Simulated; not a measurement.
Sn₂S₃ (Pnma) from a database of computed structures: a relaxation of cell and atoms (PBE-D3(BJ)). The input holds the cell as the database lists it.

The input:
```yaml
crystal:
  lattice:
    - [9.11779358, 0.0, 0.0]
    - [0.0, 3.76347324, 0.0]
    - [0.0, 0.0, 14.47365181]
  atoms:
    - { symbol: Sn, position: [0.34082655, 0.75, 0.55098051] }
    - { symbol: Sn, position: [0.65917345, 0.25, 0.44901949] }
    - { symbol: Sn, position: [0.84082655, 0.75, 0.94901949] }
    - { symbol: Sn, position: [0.15917345, 0.25, 0.05098051] }
    - { symbol: Sn, position: [0.9699624, 0.75, 0.33553696] }
    - { symbol: Sn, position: [0.0300376, 0.25, 0.66446304] }
    - { symbol: Sn, position: [0.4699624, 0.75, 0.16446304] }
    - { symbol: Sn, position: [0.5300376, 0.25, 0.83553696] }
    - { symbol: S, position: [0.47918754, 0.75, 0.3960156] }
    - { symbol: S, position: [0.52081246, 0.25, 0.6039844] }
    - { symbol: S, position: [0.97918754, 0.75, 0.1039844] }
    - { symbol: S, position: [0.02081246, 0.25, 0.8960156] }
    - { symbol: S, position: [0.83279959, 0.75, 0.50174614] }
    - { symbol: S, position: [0.16720041, 0.25, 0.49825386] }
    - { symbol: S, position: [0.33279959, 0.75, 0.99825386] }
    - { symbol: S, position: [0.66720041, 0.25, 0.00174614] }
    - { symbol: S, position: [0.21970132, 0.75, 0.70752498] }
    - { symbol: S, position: [0.78029868, 0.25, 0.29247502] }
    - { symbol: S, position: [0.71970132, 0.75, 0.79247502] }
    - { symbol: S, position: [0.28029868, 0.25, 0.20752498] }
kpoints:
  mp_grid: { grid: [4, 6, 2] }
hamiltonian:
  xc: pbe
  dispersion: d3bj
scf:
  occupations: { method: fermi_dirac, width: 0.02 }
relax:
  f_tol: 0.005
  cell: {}
output:
  write_density: true
  write_potential: true
  elf: true
  volumetric_format: npy
```

Wall time 94 s on 1 × NVIDIA H100 80GB HBM3 with 2 threads of AMD EPYC 7R13 Processor (Zen 3) (shared host), load about 1.6 per core; peak host memory 1.4 GiB.

Question: Predict the output.

Answer: Output, abridged:
```
Pseudopotential: Sn, paw, valence charge 14, recommended cutoff 420 eV (normal)
Pseudopotential: S, paw, valence charge 6, recommended cutoff 420 eV (normal)
Functional definition: PBE
Crystal: 20 atoms, lattice volume = 496.657 Å³
Basis set: ecut = 420 eV, 9759 PW (Γ)
Bands: 112, of which v1, the nominal top of the filled ones, is band 92 counted from 1 (91 counted from 0)
Symmetry: 8 space group operations
Space group: Pnma (ITA 62)
k-points: 24 of 48
SCF iter   1: HF=-59032.784768 eV  Δρ=2.15e-3  dr2=6.03e-2
preconditioner: auto → Resta (q_TF=auto, 2.312 Å⁻¹)  ε∞=3.1  [insulator: Δε(μ)=0.905 eV  σ=0.020 eV  ℏωp=22.6 eV]
SCF iter   2: HF=-59032.765757 eV  Δρ=1.09e-3  dr2=8.88e-3
SCF iter   3: HF=-59032.764814 eV  Δρ=3.61e-4  dr2=9.15e-4
SCF iter   4: HF=-59032.765099 eV  Δρ=1.16e-4  dr2=1.07e-4
SCF iter   5: HF=-59032.764461 eV  Δρ=5.34e-5  dr2=3.69e-5
SCF iter   6: HF=-59032.765098 eV  Δρ=1.91e-5  dr2=3.85e-6
SCF iter   7: HF=-59032.765099 eV  Δρ=6.68e-6  dr2=3.51e-7
SCF iter   8: HF=-59032.765100 eV  Δρ=2.00e-6  dr2=2.75e-8
SCF 1 converged in 8 iterations: F = -59032.765100 eV  dr2 = 2.75e-8
relax step 1: F+E_penalty+E_count = -59032.76509958 eV  max|allowed force component| = 2.450e-1 eV/Å  Δτ_max = 0.0000 Å  P = -0.169 GPa  Ω = 496.657 Å³
SCF 2 converged in 6 iterations: F = -59032.770496 eV  dr2 = 9.27e-7
relax step 2: F+E_penalty+E_count = -59032.77049626 eV  max|allowed force component| = 4.893e-1 eV/Å  Δτ_max = 0.1895 Å  P = +1.005 GPa  Ω = 444.731 Å³  (rejected)
SCF 3 converged in 11 iterations: F = -59032.963182 eV  dr2 = 1.49e-11
relax step 3: F+E_penalty+E_count = -59032.96318250 eV  max|allowed force component| = 1.114e-1 eV/Å  Δτ_max = 0.0931 Å  P = -0.336 GPa  Ω = 476.441 Å³
SCF 4 converged in 6 iterations: F = -59033.032202 eV  dr2 = 1.30e-7
relax step 4: F+E_penalty+E_count = -59033.03220188 eV  max|allowed force component| = 1.072e-1 eV/Å  Δτ_max = 0.1000 Å  P = +0.474 GPa  Ω = 461.955 Å³
SCF 5 converged in 6 iterations: F = -59033.050685 eV  dr2 = 4.21e-8
relax step 5: F+E_penalty+E_count = -59033.05068485 eV  max|allowed force component| = 4.263e-2 eV/Å  Δτ_max = 0.0504 Å  P = +0.252 GPa  Ω = 457.825 Å³
SCF 6 converged in 6 iterations: F = -59033.037553 eV  dr2 = 1.41e-7
relax step 6: F+E_penalty+E_count = -59033.03755292 eV  max|allowed force component| = 7.954e-2 eV/Å  Δτ_max = 0.0608 Å  P = -0.254 GPa  Ω = 461.534 Å³  (rejected)
SCF 7 converged in 9 iterations: F = -59033.054623 eV  dr2 = 2.02e-11
relax step 7: F+E_penalty+E_count = -59033.05462333 eV  max|allowed force component| = 5.483e-3 eV/Å  Δτ_max = 0.0198 Å  P = -0.015 GPa  Ω = 459.762 Å³
SCF 8 converged in 6 iterations: F = -59033.054663 eV  dr2 = 7.10e-10
relax step 8: F+E_penalty+E_count = -59033.05466329 eV  max|allowed force component| = 7.247e-3 eV/Å  Δτ_max = 0.0059 Å  P = +0.030 GPa  Ω = 459.409 Å³  (rejected)
SCF 9 converged in 7 iterations: F = -59033.054723 eV  dr2 = 2.02e-11
relax step 9: F+E_penalty+E_count = -59033.05472274 eV  max|allowed force component| = 7.801e-4 eV/Å  Δτ_max = 0.0027 Å  P = +0.002 GPa  Ω = 459.615 Å³
SCF 10 converged in 6 iterations: F = -59033.047859 eV  dr2 = 1.60e-12
relax step 10: F+E_penalty+E_count = -59033.04785922 eV  max|allowed force component| = 1.049e-3 eV/Å  Δτ_max = 0.0000 Å  P = -0.004 GPa  Ω = 459.615 Å³  (SCF on a basis re-selected at this cell)
dispersion: the relaxed geometry stands within reach of a switch of an atom's C6, across which e_disp changes (each atom's share, over what another start of this relaxation can change, counted as […]
SCF converged after 6 iterations
Free energy (F): -59033.047859 eV
Fermi energy:    8.194226 eV
--- Forces (eV/Å), atoms counted from 1 ---
  atom   1  Sn      0.00062      0.00000    -0.00007
  atom   2  Sn    -0.00062      0.00000      0.00007
  atom   3  Sn      0.00062      0.00000      0.00007
  atom   4  Sn    -0.00062      0.00000    -0.00007
  atom   5  Sn      0.00097      0.00000    -0.00047
  atom   6  Sn    -0.00097      0.00000      0.00047
  atom   7  Sn      0.00097      0.00000      0.00047
  atom   8  Sn    -0.00097      0.00000    -0.00047
  atom   9  S     -0.00052      0.00000    -0.00029
  atom  10  S       0.00052      0.00000      0.00029
  atom  11  S     -0.00052      0.00000      0.00029
  atom  12  S       0.00052      0.00000    -0.00029
  atom  13  S       0.00077      0.00000      0.00105
  atom  14  S     -0.00077      0.00000    -0.00105
  atom  15  S       0.00077      0.00000    -0.00105
  atom  16  S     -0.00077      0.00000      0.00105
  atom  17  S       0.00022      0.00000    -0.00013
  atom  18  S     -0.00022      0.00000      0.00013
  atom  19  S       0.00022      0.00000      0.00013
  atom  20  S     -0.00022      0.00000    -0.00013
--- Stress (GPa, compression-positive) ---
       -0.005331       0.000000       0.000000
        0.000000       0.005611       0.000000
        0.000000       0.000000      -0.011973
  P = ⅓ Tr σ = -0.0039 GPa (-0.039 kbar)
--- Relaxed structure (9 steps of the walk, 6 accepted, 1 SCFs on fresh bases) ---
  F+E_penalty+E_count = -59033.04785922 eV   max|allowed force component| = 1.049e-3 eV/Å
  cell:  # Å, volume = 459.6154 Å³
    - [8.784511, 0.000000, 0.000000]
    - [0.000000, 3.787134, 0.000000]
    - [0.000000, 0.000000, 13.815490]
  atoms:
    - { symbol: Sn, position: [0.331787, 0.750000, 0.551904] }
    - { symbol: Sn, position: [0.668213, 0.250000, 0.448096] }
    - { symbol: Sn, position: [0.831787, 0.750000, 0.948096] }
    - { symbol: Sn, position: [0.168213, 0.250000, 0.051904] }
    - { symbol: Sn, position: [0.995448, 0.750000, 0.330085] }
    - { symbol: Sn, position: [0.004552, 0.250000, 0.669915] }
    - { symbol: Sn, position: [0.495448, 0.750000, 0.169915] }
    - { symbol: Sn, position: [0.504552, 0.250000, 0.830085] }
    - { symbol: S, position: [0.482337, 0.750000, 0.390974] }
    - { symbol: S, position: [0.517663, 0.250000, 0.609026] }
    - { symbol: S, position: [0.982337, 0.750000, 0.109026] }
    - { symbol: S, position: [0.017663, 0.250000, 0.890974] }
    - { symbol: S, position: [0.843677, 0.750000, 0.507918] }
    - { symbol: S, position: [0.156323, 0.250000, 0.492082] }
    - { symbol: S, position: [0.343677, 0.750000, 0.992082] }
    - { symbol: S, position: [0.656323, 0.250000, 0.007918] }
    - { symbol: S, position: [0.207193, 0.750000, 0.715389] }
    - { symbol: S, position: [0.792807, 0.250000, 0.284611] }
    - { symbol: S, position: [0.707193, 0.750000, 0.784611] }
    - { symbol: S, position: [0.292807, 0.250000, 0.215389] }
```
Iteration counts and the last digits belong to this one run.

Planar averages along the third cell vector, from rho_z.tsv and v_z.tsv (valence density with its augmentation; electrostatic potential energy of an electron, of which only differences have a meaning):
```csv
z (Å),ρ (e/Å³),v_es (eV)
0.00,0.392,1.25
0.43,0.538,3.91
0.86,0.556,6.61
1.30,0.300,5.27
1.73,0.278,5.42
2.16,0.487,7.65
2.59,0.460,7.20
3.02,0.263,6.10
3.60,0.246,6.04
4.03,0.306,6.27
4.46,0.522,7.75
4.89,0.409,6.85
5.32,0.252,5.07
5.76,0.373,5.71
6.19,0.605,6.32
6.62,0.467,2.58
7.05,0.412,1.61
7.48,0.595,5.30
7.92,0.467,6.26
8.35,0.259,5.03
8.78,0.333,6.02
9.21,0.533,7.98
9.64,0.377,6.66
10.07,0.248,6.06
10.65,0.248,6.06
11.08,0.377,6.66
11.51,0.533,7.98
11.94,0.333,6.02
12.38,0.259,5.03
12.81,0.467,6.26
13.24,0.595,5.30
13.67,0.412,1.61
```

The walk took 9 steps, besides SCFs solved again on a fresh basis, and changed the volume by -7.5 %. The last SCF, on a fresh basis, lies 14.1 meV an atom below the first. At the end: it is orthorhombic, Pnma (No. 62); conventional cell a = 8.785 Å, b = 3.787 Å, c = 13.815 Å, 22.98 Å³ an atom. Sn has 6 S at 2.51–2.62 Å; Sn has 6 S at 2.67–3.25 Å; S has 4 Sn at 2.59–3.06 Å; S has 5 Sn at 2.58–3.25 Å; S has 3 Sn at 2.51–2.67 Å.

No spin polarisation and no zero-point or thermal motion.
